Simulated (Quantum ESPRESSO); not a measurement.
# Si (Fd-3m) in Quantum ESPRESSO: a series of runs

The runs below take Si through dielectric tensor, with PBE.

Everything below comes from runs of Quantum ESPRESSO 7.5. Logs are shortened: lines on timing, memory, paths and dates and some standing lists are left out, and cuts for length are marked.

## Step 1: Starting point

Symmetry: Fd-3m, No. 227, cubic system. The conventional cell has a = 5.444 Å, b = 5.444 Å, c = 5.444 Å, α = 90.00°, β = 90.00°, γ = 90.00°. Si (site symmetry -43m) is surrounded by 4 Si at 2.36 Å.

## Step 2: Dielectric tensor, PBE

Input file pw.in:

```
&CONTROL
  calculation = 'scf'
  prefix = 'pwscf'
  outdir = './tmp'
  pseudo_dir = './pseudo'
  tprnfor = .true.
  tstress = .true.
  disk_io = 'low'
/
&SYSTEM
  ibrav = 0
  nat = 2
  ntyp = 1
  ecutwfc = 36
  nbnd = 9
  occupations = 'smearing'
  smearing = 'fd'
  degauss = 0.00367493
/
&ELECTRONS
  conv_thr = 4d-10
  electron_maxstep = 120
  mixing_beta = 0.5
/
ATOMIC_SPECIES
Si    28.0850 Si.upf
CELL_PARAMETERS bohr
   0.0000000000    5.1435532945    5.1435532945
   5.1435532945    0.0000000000    5.1435532945
   5.1435532945    5.1435532945    0.0000000000
ATOMIC_POSITIONS bohr
Si     5.1435532945    5.1435532945    5.1435532945
Si     7.7153299417    7.7153299417    7.7153299417
K_POINTS automatic
6 6 6 1 1 1
```

Input file scf2.in:

```
&CONTROL
  calculation = 'scf'
  prefix = 'pwscf'
  outdir = './tmp'
  pseudo_dir = './pseudo'
  tprnfor = .true.
  tstress = .true.
  disk_io = 'low'
/
&SYSTEM
  ibrav = 0
  nat = 2
  ntyp = 1
  ecutwfc = 36
  nbnd = 9
  occupations = 'fixed'
/
&ELECTRONS
  conv_thr = 1d-13
  electron_maxstep = 120
  mixing_beta = 0.5
  startingpot = 'file'
  startingwfc = 'file'
/
ATOMIC_SPECIES
Si    28.0850 Si.upf
CELL_PARAMETERS bohr
   0.0000000000    5.1435532945    5.1435532945
   5.1435532945    0.0000000000    5.1435532945
   5.1435532945    5.1435532945    0.0000000000
ATOMIC_POSITIONS bohr
Si     5.1435532945    5.1435532945    5.1435532945
Si     7.7153299417    7.7153299417    7.7153299417
K_POINTS automatic
6 6 6 1 1 1
```

Input file ph.in:

```
dielectric of Si
&INPUTPH
  prefix = 'pwscf'
  outdir = './tmp'
  tr2_ph = 1d-18
  fildyn = 'dyn'
  niter_ph = 90
  alpha_mix(1) = 0.7
  epsil = .true.
  trans = .false.
  zeu = .true.
/
0.0000000000 0.0000000000 0.0000000000
```

Potentials or basis: PseudoDojo 0.4.1 SR PBE standard.

Command:

```sh
$ OMP_NUM_THREADS=1 pw.x -in pw.in > pw.out
$ OMP_NUM_THREADS=1 pw.x -in scf2.in > scf2.out
$ OMP_NUM_THREADS=1 ph.x -in ph.in > ph.out
```

pw.out:

```text
This program is part of the open-source Quantum ESPRESSO suite
     for quantum simulation of materials; please cite
[... 9 lines left out ...]
     --------------------
     sticks:   dense  smooth     PW     G-vecs:    dense   smooth      PW
     Sum         517     517    163                 7823     7823    1459

     Using Slab Decomposition

     bravais-lattice index     =            0
     lattice parameter (alat)  =       7.2741  a.u.
     unit-cell volume          =     272.1571 (a.u.)^3
     number of atoms/cell      =            2
     number of atomic types    =            1
     number of electrons       =         8.00
     number of Kohn-Sham states=            9
     kinetic-energy cutoff     =      36.0000  Ry
     charge density cutoff     =     144.0000  Ry
     scf convergence threshold =      4.0E-10
     mixing beta               =       0.5000
     number of iterations used =            8  plain     mixing
     Exchange-correlation= PBE
                           (   1   4   3   4   0   0   0)

     celldm(1)=   7.274083  celldm(2)=   0.000000  celldm(3)=   0.000000
     celldm(4)=   0.000000  celldm(5)=   0.000000  celldm(6)=   0.000000

     crystal axes: (cart. coord. in units of alat)
               a(1) = (   0.000000   0.707107   0.707107 )
               a(2) = (   0.707107   0.000000   0.707107 )
               a(3) = (   0.707107   0.707107   0.000000 )

     reciprocal axes: (cart. coord. in units 2 pi/alat)
               b(1) = ( -0.707107  0.707107  0.707107 )
               b(2) = (  0.707107 -0.707107  0.707107 )
               b(3) = (  0.707107  0.707107 -0.707107 )

     PseudoPot. # 1 for Si read from file:
     Si.upf
     Pseudo is Norm-conserving + core correction, Zval =  4.0
     Generated using ONCVPSP code by D. R. Hamann
     Using radial grid of 1510 points,  6 beta functions with:
                l(1) =   0
                l(2) =   0
                l(3) =   1
                l(4) =   1
                l(5) =   2
                l(6) =   2

     atomic species   valence    mass     pseudopotential
     Si                4.00    28.08500     Si( 1.00)

     48 Sym. Ops., with inversion, found (24 have fractional translation)

   Cartesian axes

     site n.     atom                  positions (alat units)
         1        Si     tau(   1) = (   0.7071068   0.7071068   0.7071068  )
         2        Si     tau(   2) = (   1.0606602   1.0606602   1.0606602  )

     number of k points=    28  Fermi-Dirac smearing, width (Ry)=  0.0037
                       cart. coord. in units 2pi/alat
        k(    1) = (   0.0589256   0.0589256   0.0589256), wk =   0.0185185
        k(    2) = (   0.1767767   0.1767767  -0.0589256), wk =   0.0555556
        k(    3) = (   0.2946278   0.2946278  -0.1767767), wk =   0.0555556
        k(    4) = (  -0.2946278  -0.2946278   0.4124790), wk =   0.0555556
        k(    5) = (  -0.1767767  -0.1767767   0.2946278), wk =   0.0555556
        k(    6) = (  -0.0589256  -0.0589256   0.1767767), wk =   0.0555556
[... 20 lines left out ...]
        k(   27) = (   0.2946278   0.2946278   0.2946278), wk =   0.0185185
        k(   28) = (  -0.2946278  -0.2946278   0.8838835), wk =   0.0555556

     Dense  grid:     7823 G-vectors     FFT dimensions: (  32,  32,  32)

     Initial potential from superposition of free atoms

     starting charge       7.9988, renormalised to       8.0000
     Starting wfcs are    8 randomized atomic wfcs +    1 random wfcs

     Self-consistent Calculation

     iteration #  1     ecut=    36.00 Ry     beta= 0.50
     Davidson diagonalization with overlap
     ethr =  1.00E-02,  avg # of iterations =  6.7

     Threshold (ethr) on eigenvalues was too large:
     Diagonalizing with lowered threshold

     Davidson diagonalization with overlap
     ethr =  6.63E-04,  avg # of iterations =  1.6

     total energy              =     -16.92517570 Ry
     estimated scf accuracy    <       0.05569110 Ry
[... 36 lines left out ...]
     iteration #  7     ecut=    36.00 Ry     beta= 0.50
     Davidson diagonalization with overlap
     ethr =  1.77E-11,  avg # of iterations =  3.1

     End of self-consistent calculation

          k = 0.0589 0.0589 0.0589 (   959 PWs)   bands (ev):

    -5.6699   5.2932   6.0112   6.0112   8.7385   8.9179   8.9179  10.0944
    13.6122

          k = 0.1768 0.1768-0.0589 (   976 PWs)   bands (ev):

    -5.1949   3.2134   4.7758   5.8010   8.8387   9.3125   9.6709  11.8410
    12.6098

          k = 0.2946 0.2946-0.1768 (   992 PWs)   bands (ev):

    -4.1065   0.4570   4.3119   5.1643   8.3304   9.7012   9.7434  13.6083
    13.7260

          k =-0.2946-0.2946 0.4125 (   993 PWs)   bands (ev):
[... 16 lines left out ...]
    -4.9545   3.0252   4.6205   4.6359   7.8776  10.0282  10.8222  11.0401
    13.6898

          k = 0.4125 0.1768-0.0589 (   997 PWs)   bands (ev):

    -4.0472   1.1887   3.3044   4.2496   8.2761   9.8974  10.6928  12.1504
    14.9867

          k =-0.1768-0.4125 0.5303 (   994 PWs)   bands (ev):
[... 6 lines left out ...]
    -3.6542   0.4976   2.6624   4.5086   9.1225   9.7517  11.4254  11.9044
    14.1423

          k = 0.0589-0.1768 0.2946 (   984 PWs)   bands (ev):

    -4.7298   2.1900   4.0001   5.1760   8.7637   9.6373  10.6995  11.0467
    13.4597

          k = 0.5303 0.0589 0.0589 (   998 PWs)   bands (ev):
[... 6 lines left out ...]
    -2.1460  -0.9741   2.4290   3.2028   7.6751   8.7961  13.2408  14.7077
    15.3997

          k = 0.0589-0.4125 0.5303 (   995 PWs)   bands (ev):

    -2.5165  -0.6386   1.9466   3.7473   8.2931  11.2003  12.1862  12.8548
    13.5346

          k = 0.1768-0.2946 0.4125 (   994 PWs)   bands (ev):

    -3.5428  -0.1843   3.6020   4.6064   8.7361   9.3559  10.6797  12.8956
    15.2019

          k =-0.6482 0.0589 0.0589 (   997 PWs)   bands (ev):

    -2.2373  -0.9820   3.0003   3.3938   6.9395   7.5057  15.1781  15.2707
    16.9717

          k =-0.5303 0.1768-0.0589 (  1002 PWs)   bands (ev):

    -3.1701   0.1399   2.7497   3.5426   7.8850   9.1640  11.8883  13.6983
    16.3469

          k =-0.4125 0.0589 0.0589 (  1000 PWs)   bands (ev):

    -4.2520   1.7257   3.8129   4.0303   7.3724   8.9375  12.1653  12.3652
    15.4246

          k = 0.1768 0.1768 0.1768 (   983 PWs)   bands (ev):
[... 31 lines left out ...]
    -2.0400  -0.9819   2.1004   2.8743   9.1766  10.4399  11.2360  12.6215
    15.3398

          k =-0.7660 0.1768 0.1768 (   993 PWs)   bands (ev):

    -2.2501  -0.8875   1.9744   3.7674   7.4031  10.3127  13.2245  13.4220
    15.0248

          k = 0.2946 0.2946 0.2946 (   990 PWs)   bands (ev):
[... 6 lines left out ...]
    -3.1761  -0.5861   3.1772   4.5696   8.3328  10.2029  10.5428  14.0998
    14.6751

     the Fermi energy is     6.4633 ev

!    total energy              =     -16.92505195 Ry
     estimated scf accuracy    <          3.8E-11 Ry
     smearing contrib. (-TS)   =      -0.00000034 Ry
     internal energy E=F+TS    =     -16.92505161 Ry

     The total energy is F=E-TS. E is the sum of the following terms:
     one-electron contribution =       4.90582640 Ry
     hartree contribution      =       1.10148613 Ry
     xc contribution           =      -6.17570508 Ry
     ewald contribution        =     -16.75665906 Ry

     convergence has been achieved in   7 iterations

     Forces acting on atoms (cartesian axes, Ry/au):

     atom    1 type  1   force =     0.00000000    0.00000000    0.00000000
     atom    2 type  1   force =     0.00000000    0.00000000    0.00000000

     Total force =     0.000000     Total SCF correction =     0.000000

     Computing stress (Cartesian axis) and pressure

          total   stress  (Ry/bohr**3)                   (kbar)     P=       12.42
   0.00008446   0.00000000  -0.00000000           12.42        0.00       -0.00
   0.00000000   0.00008446   0.00000000            0.00       12.42        0.00
  -0.00000000   0.00000000   0.00008446           -0.00        0.00       12.42

=------------------------------------------------------------------------------=
   JOB DONE.
=------------------------------------------------------------------------------=
```

scf2.out:

```text
This program is part of the open-source Quantum ESPRESSO suite
     for quantum simulation of materials; please cite
[... 9 lines left out ...]
     --------------------
     sticks:   dense  smooth     PW     G-vecs:    dense   smooth      PW
     Sum         517     517    163                 7823     7823    1459
[... 282 lines left out ...]
   0.00008445  -0.00000000   0.00000000           12.42       -0.00        0.00
  -0.00000000   0.00008445  -0.00000000           -0.00       12.42       -0.00
   0.00000000  -0.00000000   0.00008445            0.00       -0.00       12.42

=------------------------------------------------------------------------------=
   JOB DONE.
=------------------------------------------------------------------------------=
```

ph.out:

```text
This program is part of the open-source Quantum ESPRESSO suite
     for quantum simulation of materials; please cite
         "P. Giannozzi et al., J. Phys.:Condens. Matter 21 395502 (2009);
         "P. Giannozzi et al., J. Phys.:Condens. Matter 29 465901 (2017);
         "P. Giannozzi et al., J. Chem. Phys. 152 154105 (2020);
     in publications or presentations arising from this work. More details at

     IMPORTANT: XC functional enforced from input :
[... 172 lines left out ...]
      E*z (       -0.00000        0.00000       -0.00000 )

     INITIALIZATION:

     DIELECTRIC CONSTANT AND EFFECTIVE CHARGES:

      Additional routines

=------------------------------------------------------------------------------=
   JOB DONE.
=------------------------------------------------------------------------------=
```

Run time: 42 s. Hardware: 1 thread of Intel Xeon at 2.50GHz (Skylake/Cascade Lake), shared host; peak memory 0.05 GiB.

Results:

| Quantity | Value |
| --- | --- |
| Free energy | -230.2771 eV |
| Pressure | 1.2 GPa |
| Electronic dielectric tensor (diagonal) | 13.02 |
| Born charges (mean of the diagonal) | Si -0.01 e |

Electronic dielectric tensor:
```
13.02  0.00  0.00
 0.00 13.02  0.00
 0.00  0.00 13.02
```

Born effective charge tensors (e):
atom 1, Si
```
-0.01  0.00  0.00
 0.00 -0.01  0.00
 0.00  0.00 -0.01
```
atom 2, Si
```
-0.01  0.00  0.00
 0.00 -0.01  0.00
 0.00  0.00 -0.01
```

## Step 3: Dielectric tensor, PBE

pw.in: that of step 2 with these lines changed.

```diff
@@ -34,2 +34,2 @@
 K_POINTS automatic
-6 6 6 1 1 1
+8 8 8 1 1 1
```

scf2.in: that of step 2 with these lines changed.

```diff
@@ -34,2 +34,2 @@
 K_POINTS automatic
-6 6 6 1 1 1
+8 8 8 1 1 1
```

ph.in is that of step 2.

Potentials or basis: PseudoDojo 0.4.1 SR PBE standard.

Command:

```sh
$ OMP_NUM_THREADS=1 pw.x -in pw.in > pw.out
$ OMP_NUM_THREADS=1 pw.x -in scf2.in > scf2.out
$ OMP_NUM_THREADS=1 ph.x -in ph.in > ph.out
```

pw.out:

```text
This program is part of the open-source Quantum ESPRESSO suite
     for quantum simulation of materials; please cite
[... 9 lines left out ...]
     --------------------
     sticks:   dense  smooth     PW     G-vecs:    dense   smooth      PW
     Sum         517     517    163                 7823     7823    1459

     Using Slab Decomposition

     bravais-lattice index     =            0
     lattice parameter (alat)  =       7.2741  a.u.
     unit-cell volume          =     272.1571 (a.u.)^3
     number of atoms/cell      =            2
     number of atomic types    =            1
     number of electrons       =         8.00
     number of Kohn-Sham states=            9
     kinetic-energy cutoff     =      36.0000  Ry
     charge density cutoff     =     144.0000  Ry
     scf convergence threshold =      4.0E-10
     mixing beta               =       0.5000
     number of iterations used =            8  plain     mixing
     Exchange-correlation= PBE
                           (   1   4   3   4   0   0   0)

     celldm(1)=   7.274083  celldm(2)=   0.000000  celldm(3)=   0.000000
     celldm(4)=   0.000000  celldm(5)=   0.000000  celldm(6)=   0.000000

     crystal axes: (cart. coord. in units of alat)
               a(1) = (   0.000000   0.707107   0.707107 )
               a(2) = (   0.707107   0.000000   0.707107 )
               a(3) = (   0.707107   0.707107   0.000000 )

     reciprocal axes: (cart. coord. in units 2 pi/alat)
               b(1) = ( -0.707107  0.707107  0.707107 )
               b(2) = (  0.707107 -0.707107  0.707107 )
               b(3) = (  0.707107  0.707107 -0.707107 )

     PseudoPot. # 1 for Si read from file:
[... 82 lines left out ...]
        k(   59) = (   0.3093592   0.3093592   0.3093592), wk =   0.0078125
        k(   60) = (  -0.3093592  -0.3093592   0.9280777), wk =   0.0234375

     Dense  grid:     7823 G-vectors     FFT dimensions: (  32,  32,  32)

     Initial potential from superposition of free atoms

     starting charge       7.9988, renormalised to       8.0000
     Starting wfcs are    8 randomized atomic wfcs +    1 random wfcs

     Self-consistent Calculation

     iteration #  1     ecut=    36.00 Ry     beta= 0.50
     Davidson diagonalization with overlap
     ethr =  1.00E-02,  avg # of iterations =  6.6

     Threshold (ethr) on eigenvalues was too large:
     Diagonalizing with lowered threshold

     Davidson diagonalization with overlap
     ethr =  6.63E-04,  avg # of iterations =  1.5

     total energy              =     -16.92517704 Ry
     estimated scf accuracy    <       0.05570393 Ry
[... 36 lines left out ...]
     iteration #  7     ecut=    36.00 Ry     beta= 0.50
     Davidson diagonalization with overlap
     ethr =  9.58E-12,  avg # of iterations =  3.5

     End of self-consistent calculation

          k = 0.0442 0.0442 0.0442 (   956 PWs)   bands (ev):

    -5.7094   5.6216   6.0701   6.0701   8.7627   8.8310   8.8310   9.8043
    13.7152
[... 293 lines left out ...]
    -3.2937  -0.6644   3.7554   4.7159   8.3818   9.6793  10.1108  14.3347
    15.0096

     the Fermi energy is     6.4608 ev

!    total energy              =     -16.92505856 Ry
     estimated scf accuracy    <          5.5E-11 Ry
     smearing contrib. (-TS)   =      -0.00000051 Ry
     internal energy E=F+TS    =     -16.92505805 Ry

     The total energy is F=E-TS. E is the sum of the following terms:
     one-electron contribution =       4.90583560 Ry
     hartree contribution      =       1.10145873 Ry
     xc contribution           =      -6.17569332 Ry
     ewald contribution        =     -16.75665906 Ry

     convergence has been achieved in   7 iterations

     Forces acting on atoms (cartesian axes, Ry/au):

     atom    1 type  1   force =     0.00000000    0.00000000   -0.00000000
     atom    2 type  1   force =    -0.00000000   -0.00000000    0.00000000

     Total force =     0.000000     Total SCF correction =     0.000000

     Computing stress (Cartesian axis) and pressure

          total   stress  (Ry/bohr**3)                   (kbar)     P=       12.44
   0.00008454   0.00000000   0.00000000           12.44        0.00        0.00
   0.00000000   0.00008454   0.00000000            0.00       12.44        0.00
   0.00000000   0.00000000   0.00008454            0.00        0.00       12.44

=------------------------------------------------------------------------------=
   JOB DONE.
=------------------------------------------------------------------------------=
```

scf2.out:

```text
This program is part of the open-source Quantum ESPRESSO suite
     for quantum simulation of materials; please cite
[... 9 lines left out ...]
     --------------------
     sticks:   dense  smooth     PW     G-vecs:    dense   smooth      PW
     Sum         517     517    163                 7823     7823    1459
[... 474 lines left out ...]
   0.00008453   0.00000000   0.00000000           12.44        0.00        0.00
   0.00000000   0.00008453  -0.00000000            0.00       12.44       -0.00
  -0.00000000  -0.00000000   0.00008453           -0.00       -0.00       12.44

=------------------------------------------------------------------------------=
   JOB DONE.
=------------------------------------------------------------------------------=
```

ph.out:

```text
This program is part of the open-source Quantum ESPRESSO suite
     for quantum simulation of materials; please cite
         "P. Giannozzi et al., J. Phys.:Condens. Matter 21 395502 (2009);
         "P. Giannozzi et al., J. Phys.:Condens. Matter 29 465901 (2017);
         "P. Giannozzi et al., J. Chem. Phys. 152 154105 (2020);
     in publications or presentations arising from this work. More details at

     IMPORTANT: XC functional enforced from input :
[... 204 lines left out ...]
      E*z (        0.00000       -0.00000       -0.00000 )

     INITIALIZATION:

     DIELECTRIC CONSTANT AND EFFECTIVE CHARGES:

      Additional routines

=------------------------------------------------------------------------------=
   JOB DONE.
=------------------------------------------------------------------------------=
```

Wall time 79 s (1 thread of Intel Xeon at 2.50GHz (Skylake/Cascade Lake), shared host); peak memory 0.05 GiB.

Results:

```yaml
Free_energy: -230.2772 eV
Pressure: 1.2 GPa
Electronic_dielectric_tensor_diagonal: 12.92
Born_charges_mean_of_the_diagonal: Si -0.00 e
```

Electronic dielectric tensor:
```
12.92  0.00  0.00
 0.00 12.92  0.00
 0.00  0.00 12.92
```

Born effective charge tensors (e):
atom 1, Si
```
0.00 0.00 0.00
0.00 0.00 0.00
0.00 0.00 0.00
```
atom 2, Si
```
0.00 0.00 0.00
0.00 0.00 0.00
0.00 0.00 0.00
```

(Part 1 of 2 ends here.)
